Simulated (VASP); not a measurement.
ScF3:

```
CELL_PARAMETERS angstrom
4.01245 0.00000 0.00000
0.00000 4.01245 0.00000
0.00000 0.00000 4.01245
ATOMIC_POSITIONS crystal
Sc 0.00000 0.00000 0.00000
F 0.00000 0.00000 0.50000
F 0.00000 0.50000 0.00000
F 0.50000 0.00000 0.00000
```

| Property | Result |
| --- | --- |
| Program | VASP 6.6.1 |
| Task | relaxation of cell and atoms |
| Functional | PBE |
| Dispersion | D3(BJ) |
| Potentials or basis | VASP PAW PBE potentials, release 64 (Sc_sv, F) |
| Cutoff | 600 eV |
| k mesh | 7 × 7 × 7 |
| Occupations | fermi-dirac, width 0.05 eV |
| Spin | no spin polarisation |

At the start: pressure 3.0 GPa; volume 16.15 Å³/atom.

Q: How do energy, volume and symmetry change on relaxing?

A: Over 3 steps the energy falls by 4.8 meV/atom and the volume is 16.67 Å³/atom (+3.2 %); space group Pm-3m (No. 221, to 0.05 Å).

The path:
```
step  energy change (eV)  largest force (eV/Å)  pressure (GPa)  volume (Å³)
   1              0.0000                0.0000            2.99        64.60
   2             -0.0163                0.0000           -1.08        67.46
   3             -0.0190                0.0000           -0.01        66.67
```

Final structure:
```yaml
crystal:
  lattice:
    - [4.05477, 0.00000, 0.00000]
    - [0.00000, 4.05477, 0.00000]
    - [0.00000, 0.00000, 4.05477]
  atoms:
    - { symbol: Sc, position: [0.00000, 0.00000, 0.00000] }
    - { symbol: F, position: [0.00000, 0.00000, 0.50000] }
    - { symbol: F, position: [0.00000, 0.50000, 0.00000] }
    - { symbol: F, position: [0.50000, 0.00000, 0.00000] }
```

The PBE+D3(BJ) cell relaxation behind this (4 atoms in its input) took 66 s on one MPI rank of Intel Xeon Platinum 8488C (Sapphire Rapids). The command was `mpirun -np 1 vasp_std > vasp.out`. The host was shared, so the time is rough.
